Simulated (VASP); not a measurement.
A run of VASP 6.6.1:

Contents of INCAR:

```
PREC = Accurate
ENCUT = 600
EDIFF = 1E-6
ISMEAR = -1
SIGMA = 0.05
LREAL = F
LASPH = T
NELM = 100
ALGO = Normal
ISIF = 3
LWAVE = F
LCHARG = F
GGA = B5
ALDAX = 1.0
AGGAX = 1.0
AGGAC = 1.0
ALDAC = 0.0
IVDW = 12
VDW_S6 = 1.0
VDW_S8 = 2.6996
VDW_A1 = 0.4298
VDW_A2 = 4.2359
IBRION = 2
NSW = 60
EDIFFG = -0.02
```

File KPOINTS:

```
regular mesh
0
Gamma
  8 8 7
```

The input POSCAR:

```
HfSi2
1.0
    1.8360000000     -7.2850000000      0.0000000000
    1.8360000000      7.2850000000      0.0000000000
    0.0000000000      0.0000000000      3.6410000000
Hf Si
2 4
Direct
    0.1060000000      0.8940000000      0.2500000000
    0.8940000000      0.1060000000      0.7500000000
    0.7500000000      0.2500000000      0.2500000000
    0.2500000000      0.7500000000      0.7500000000
    0.4410000000      0.5590000000      0.2500000000
    0.5590000000      0.4410000000      0.7500000000
```

Potentials or basis: VASP PAW PBE potentials, release 64 (Hf_pv, Si).

Launch:

```console
$ cat potpaw_PBE.64/Hf_pv/POTCAR potpaw_PBE.64/Si/POTCAR > POTCAR
$ mpirun -np 1 vasp_std > vasp.out
```

Hardware: 1 thread of Intel(R) Xeon(R) 6975P-C (Granite Rapids) (shared host).

Task: How long does it take, and how much memory?

Result: It took 16 min on 1 thread of Intel(R) Xeon(R) 6975P-C (Granite Rapids), on a shared host, peak memory 0.47 GiB. Counts: scf iterations 71, k points 84, ion steps 10.
